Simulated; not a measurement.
**NaCoO2: equation of state with LDA**

The system is NaCoO2.

```
Co Na O
1.0
     1.44068    0.83178    5.14666
    -1.44068    0.83178    5.14666
     0.00000   -1.66356    5.14666
Co Na O
1 1 2
Direct
  0.50000 0.50000 0.50000
  0.00000 0.00000 0.00000
  0.76941 0.76941 0.76941
  0.23059 0.23059 0.23059
```

The cell is a database's computed one.

```yaml
Program: an electronic-structure code
Task: equation of state
Functional: LDA
Potentials_or_basis: built-in PAW
Cutoff: 420 eV
Density_cutoff: 1680 eV
k_mesh: 11 × 11 × 11
Occupations: fermi-dirac, width 0.05 eV
Spin: collinear spin, ferromagnetic start
Starting_moments: "[2.0, 0.0, 0.0, 0.0] μB"
```

```yaml
Equilibrium_volume: 8.85 Å³/atom
Bulk_modulus_at_fixed_shape_and_positions: 212 GPa
Pressure_derivative_of_the_bulk_modulus: 4.6
```

Energy against volume, from the lowest point:
```tsv
volume (Å³/atom)	energy (meV/atom)
8.696	1.62
8.881	0.00
9.066	3.37
9.251	11.21
9.436	22.98
9.621	38.28
9.806	56.70
```

All runs of the series together: 94 s on 2 threads of Intel(R) Xeon(R) Processor @ 2.70GHz (shared host).

Caveat: the cell was scaled at fixed shape and fractional positions, which overstates the stiffness of a crystal with free parameters, most of all of layers and chains.
